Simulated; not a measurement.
## BaSeO4 — 135Ba NMR of the central transition

Cell: a Materials Project structure (computed, not necessarily an observed phase), taken as it stands.

```cif
data_BaSeO4
_symmetry_space_group_name_H-M 'Pnma'
_symmetry_Int_Tables_number 62
_cell_length_a 9.0997
_cell_length_b 5.6923
_cell_length_c 7.4029
_cell_angle_alpha 90.000
_cell_angle_beta 90.000
_cell_angle_gamma 90.000
loop_
_atom_site_label
_atom_site_type_symbol
_atom_site_symmetry_multiplicity
_atom_site_Wyckoff_symbol
_atom_site_fract_x
_atom_site_fract_y
_atom_site_fract_z
Ba Ba 4 c 0.6823 0.2500 0.3423
Se Se 4 c 0.5639 0.2500 0.8144
O9 O 8 d 0.4188 0.5149 0.3166
O17 O 4 c 0.8998 0.2500 0.5930
O21 O 4 c 0.1996 0.2500 0.5376
```

One atom of each set is listed.

The numbers come from a DFT calculation (r2SCAN, plane waves and PAW, scalar-relativistic, 500 eV cutoff, Γ-centred 3×4×4 k-points, Fermi–Dirac smearing 0.02 eV).

135Ba has I = 3/2 and Q = 153.0 mb (Pyykkö 2018); at 14.1 T its Larmor frequency is ν₀ = 60.0 MHz (from the bare nuclear moment; shielding lowers the observed one by a per cent or two). Only the quadrupole interaction is simulated: positions count from each site's isotropic chemical shift, and shift anisotropy, dipolar and J coupling are left out.

Simulated pattern of one Ba site (static powder, Gaussian broadening 70 kHz):

```csv
offset (kHz),height
-1934.4,0
-1838.1,1
-1741.7,24
-1645.3,33
-1549.0,34
-1452.6,35
-1356.3,36
-1259.9,38
-1163.5,40
-1067.2,41
-970.8,44
-874.5,46
-778.1,49
-681.8,52
-585.4,57
-489.0,62
-392.7,71
-296.3,88
-200.0,100
-103.6,85
-7.2,83
89.1,89
185.5,99
281.8,75
378.2,42
474.6,36
570.9,33
667.3,31
763.6,29
860.0,21
956.4,1
1052.7,0
```

(1) Which |C_Q| and η does the pattern imply?

Answers

(1) The pattern spans 2658 kHz before broadening and its centre of gravity is at -359 kHz, which fixes P_Q; the places of the horns and steps fix η. That gives P_Q = 29.4 MHz, |C_Q| = 26.8 MHz and η = 0.77. The sign of C_Q can't be read from the pattern.

With ν_Q/ν₀ up to 0.22, terms beyond second order are no longer negligible.

The largest force is 0.3 eV/Å, so the atoms aren't at the calculated equilibrium and relaxing them would move these values. Without spin–orbit coupling (the program notes it for Ba) the gradients can shift by some per cent, and by up to a factor of two, as the program warns.

Hardware: 1 thread of INTEL XEON PLATINUM 8581C CPU @ 2.30GHz (Emerald Rapids) (x86_64; 8 cores open to the job, memory cap 3.0 GiB, no GPU), a shared host with a load of 0.2 a core. Wall time 80 s, CPU time 80 s, peak memory 1.8 GiB.
